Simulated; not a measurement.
**SiO2: the effect of functional**

Crystal: SiO2.

```xyz
12
Lattice="5.0691 0.0000 0.0000 -2.5345 4.3899 0.0000 0.0000 0.0000 8.5585" Properties=species:S:1:pos:R:3 pbc="T T T"
Si    0.0000    2.9266    3.7411
Si    0.0000    2.9266    0.5381
Si    2.5345    1.4633    4.8174
Si    2.5345    1.4633    8.0204
O     2.1354    0.0000    0.0000
O     0.0000    2.9266    2.1396
O     2.5345    1.4633    6.4189
O    -1.4668    2.5406    4.2792
O     1.4668    2.5406    0.0000
O     2.9337    0.0000    4.2792
O     1.0677    1.8493    4.2792
O    -1.0677    1.8493    0.0000
```

The cell comes from a database or a generator and needn't be the stable form of this composition.

Alike in all runs:

- Program: an electronic-structure code
- Task: band structure
- Potentials or basis: all-electron LAPW, scalar-relativistic
- Cutoff: 518 eV (chosen from the basis error)
- Basis error allowed: 0.002 eV/atom
- k mesh: 6 × 6 × 3
- Occupations: fermi-dirac, width 0.05 eV
- Spin: no spin polarisation

| functional | gap on the mesh (eV) | pressure (GPa) | largest force (eV/Å) |
| --- | --- | --- | --- |
| LDA | 5.41 | -1.3 | 0.05 |
| PBEsol | 5.63 | 2.0 | 0.14 |
| r2SCAN | ? | ? | ? |

Question: What does the run with functional r2SCAN give?

Answer: gap on the mesh 6.21 eV; pressure 0.1 GPa; largest force 0.03 eV/Å.

A k mesh can miss the band edges.

Wall times with 12 atoms in the input: PBEsol band structure, 32 s; r2SCAN band structure, 33 s; LDA band structure, 34 s. They ran on 8 threads of AMD EPYC 9R45 (Zen 5). Launch command: `dft run input.yaml --threads 8 --pin off --max-ram 24576MiB --backend cpu --events-out ev --progress --plain --runs-dir out`. Each time covers all that its run computed. The hosts were shared with other jobs. The program was a development build.
